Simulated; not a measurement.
# Se: the effect of functional

The system is Se.

```
CELL_PARAMETERS angstrom
4.36620 0.00000 0.00000
-2.18310 3.78124 0.00000
0.00000 0.00000 4.95360
ATOMIC_POSITIONS crystal
Se 0.77460 0.77460 0.00000
Se 0.00000 0.22540 0.66667
Se 0.22540 0.00000 0.33333
```

Alike in all runs:

| Property | Result |
| --- | --- |
| Program | unnamed code |
| Task | band structure |
| Potentials or basis | all-electron LAPW, scalar-relativistic |
| Cutoff | 299 eV |
| Basis error allowed | 0.002 eV/atom |
| k mesh | 7 × 7 × 6 |
| Occupations | fermi-dirac, width 0.05 eV |
| Spin | no spin polarisation |

Problem. One run gave: gap on the mesh 1.47 eV; pressure 1.4 GPa; largest force 0.06 eV/Å. Which functional did it use?
A. r2SCAN
B. LDA
C. PBEsol

Solution. A.

| functional | gap on the mesh (eV) | pressure (GPa) | largest force (eV/Å) |
| --- | --- | --- | --- |
| r2SCAN | 1.47 | 1.4 | 0.06 |
| LDA | 1.10 | -1.3 | 0.21 |
| PBEsol | 1.14 | 0.2 | 0.28 |

Caveats: the mesh misses the band edges, which the band path finds closer together.

Not every run made on this cell is shown here.

Wall times with 3 atoms in the input: LDA band structure, 50 s; PBEsol band structure, 55 s; r2SCAN band structure, 62 s. They ran on 2 threads of AMD EPYC 7R43 (Zen 3). The times give a sense of scale, and aren't a controlled comparison. The hosts were shared, so the times are rough. The program was a development build.
